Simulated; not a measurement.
# ZnSe: sliding across a plane

Aim: for ZnSe, slide the crystal rigidly across a (1 -1 1) plane.

Computed with an electronic-structure code (DFT PBE, scalar-relativistic, plane waves, PAW, unless a step's input says otherwise).

**1. The system as given**

Symmetry: F-43m, No. 216, cubic system. The conventional cell has a = 5.668 Å, b = 5.668 Å, c = 5.668 Å, α = 90.00°, β = 90.00°, γ = 90.00°. Zn (site symmetry -43m) is surrounded by 4 Se at 2.45 Å. Se (site symmetry -43m) has 4 Zn at 2.45 Å in its first shell of neighbours.

Coordinates:

```
CELL_PARAMETERS angstrom
2.83380 -2.83380 0.00000
2.83380 0.00000 -2.83380
5.66760 5.66760 5.66760
ATOMIC_POSITIONS crystal
Zn 0.66667 0.66667 0.33333
Zn 0.00000 0.00000 0.00000
Zn 0.33333 0.33333 0.66667
Se 0.66667 0.66667 0.08333
Se 0.00000 0.00000 0.75000
Se 0.33333 0.33333 0.41667
```

The cell is taken as given, not relaxed at this level.

**2. Zero of energy**

The cell is repeated 3 times, 6 atoms in all. The reference gives a free energy of -26368.5796 eV, pressure 2.10 GPa, largest force 0.000 eV/Å and gap on the mesh 1.29 eV. It was computed beforehand with the settings of the runs below.

**3. The scan: sliding across a plane**

The cut lies on the cell's a–b face, a (1 -1 1) plane of area 13.91 Å², between layers 2.45 Å apart (Se below, Zn above); the cell is 9.8 Å thick. Vector c is tilted by f times 1·a + 0·b (length 4.008 Å) with the atoms' Cartesian places fixed: one unrelaxed fault per cell.

**4. Point f = 0.200**

input.yaml reads:

```yaml
crystal:
  lattice:
    - [2.8338, -2.8338, 0.0]
    - [2.8338, 0.0, -2.8338]
    - [6.23436, 5.10084, 5.6676]
  atoms:
    - { symbol: Zn, position: [0.64166, 0.6666666667, 0.1250333333] }
    - { symbol: Zn, position: [-0.15834, 0.0, 0.7917] }
    - { symbol: Zn, position: [0.24166, 0.3333333333, 0.4583666667] }
    - { symbol: Se, position: [0.49166, 0.6666666667, 0.8750333333] }
    - { symbol: Se, position: [0.89166, 1.0, 0.5417] }
    - { symbol: Se, position: [0.29166, 0.3333333333, 0.2083666667] }
basis:
  ecutwfc: 420
kpoints:
  mp_grid: { grid: [8, 8, 3] }
hamiltonian:
  xc: pbe
scf:
  occupations: { method: gaussian, width: 0.05 }
output:
  forces: true
  stress: true
  eigenvalues: true
```

Command:

```bash
dft run input.yaml --threads 2 --pin off --max-ram 5120MiB --backend cpu --events-out ev --progress --plain --runs-dir out
```

**5. Point f = 0.400**

input.yaml reads:

```yaml
crystal:
  lattice:
    - [2.8338, -2.8338, 0.0]
    - [2.8338, 0.0, -2.8338]
    - [6.80112, 4.53408, 5.6676]
  atoms:
    - { symbol: Zn, position: [0.6166533333, 0.6666666667, 0.1250333333] }
    - { symbol: Zn, position: [-0.31668, 0.0, 0.7917] }
    - { symbol: Zn, position: [0.1499866667, 0.3333333333, 0.4583666667] }
    - { symbol: Se, position: [0.3166533333, 0.6666666667, 0.8750333333] }
    - { symbol: Se, position: [0.78332, 1.0, 0.5417] }
    - { symbol: Se, position: [0.2499866667, 0.3333333333, 0.2083666667] }
basis:
  ecutwfc: 420
kpoints:
  mp_grid: { grid: [8, 8, 3] }
hamiltonian:
  xc: pbe
scf:
  occupations: { method: gaussian, width: 0.05 }
output:
  forces: true
  stress: true
  eigenvalues: true
  write_density: true
  write_potential: true
  elf: true
  volumetric_format: npy
```

**6. Point f = 0.100**

input.yaml reads:

```yaml
crystal:
  lattice:
    - [2.8338, -2.8338, 0.0]
    - [2.8338, 0.0, -2.8338]
    - [5.95098, 5.38422, 5.6676]
  atoms:
    - { symbol: Zn, position: [0.6541633333, 0.6666666667, 0.1250333333] }
    - { symbol: Zn, position: [-0.07917, 0.0, 0.7917] }
    - { symbol: Zn, position: [0.2874966667, 0.3333333333, 0.4583666667] }
    - { symbol: Se, position: [0.5791633333, 0.6666666667, 0.8750333333] }
    - { symbol: Se, position: [0.94583, 1.0, 0.5417] }
    - { symbol: Se, position: [0.3124966667, 0.3333333333, 0.2083666667] }
basis:
  ecutwfc: 420
kpoints:
  mp_grid: { grid: [8, 8, 3] }
hamiltonian:
  xc: pbe
scf:
  occupations: { method: gaussian, width: 0.05 }
output:
  forces: true
  stress: true
  eigenvalues: true
```

**7. f = 0.300**

input.yaml reads:

```yaml
crystal:
  lattice:
    - [2.8338, -2.8338, 0.0]
    - [2.8338, 0.0, -2.8338]
    - [6.51774, 4.81746, 5.6676]
  atoms:
    - { symbol: Zn, position: [0.6291566667, 0.6666666667, 0.1250333333] }
    - { symbol: Zn, position: [-0.23751, 0.0, 0.7917] }
    - { symbol: Zn, position: [0.1958233333, 0.3333333333, 0.4583666667] }
    - { symbol: Se, position: [0.4041566667, 0.6666666667, 0.8750333333] }
    - { symbol: Se, position: [0.83749, 1.0, 0.5417] }
    - { symbol: Se, position: [0.2708233333, 0.3333333333, 0.2083666667] }
basis:
  ecutwfc: 420
kpoints:
  mp_grid: { grid: [8, 8, 3] }
hamiltonian:
  xc: pbe
scf:
  occupations: { method: gaussian, width: 0.05 }
output:
  forces: true
  stress: true
  eigenvalues: true
```

**8. f = 0.500**

input.yaml reads:

```yaml
crystal:
  lattice:
    - [2.8338, -2.8338, 0.0]
    - [2.8338, 0.0, -2.8338]
    - [7.0845, 4.2507, 5.6676]
  atoms:
    - { symbol: Zn, position: [0.60415, 0.6666666667, 0.1250333333] }
    - { symbol: Zn, position: [-0.39585, 0.0, 0.7917] }
    - { symbol: Zn, position: [0.10415, 0.3333333333, 0.4583666667] }
    - { symbol: Se, position: [0.22915, 0.6666666667, 0.8750333333] }
    - { symbol: Se, position: [0.72915, 1.0, 0.5417] }
    - { symbol: Se, position: [0.22915, 0.3333333333, 0.2083666667] }
basis:
  ecutwfc: 420
kpoints:
  mp_grid: { grid: [8, 8, 3] }
hamiltonian:
  xc: pbe
scf:
  occupations: { method: gaussian, width: 0.05 }
output:
  forces: true
  stress: true
  eigenvalues: true
```

(Steps that only read results are left out.)

Q: Predict the outcome of this session. Wanted: largest shear traction sampled.

The runs gave:

```
                      quantity                   value
  highest fault energy sampled  789 mJ/m² at f = 0.500
largest shear traction sampled                 6.6 GPa
```

In words: Of the points run, the one at f = 0.500 is highest, 789 mJ/m². Nothing is relaxed, so these energies are upper bounds; letting the layers move apart would lower them. The gap on the mesh stays between 0.60 and 1.29 eV.

Timing: 6 of the runs behind this (PBE single point; inputs of 6 atoms) took 5 to 20 s of wall time each (median 16 s), on 2 threads of Intel Xeon 6975P-C (Granite Rapids). The hosts were shared, so the times are rough. The program was a development build.
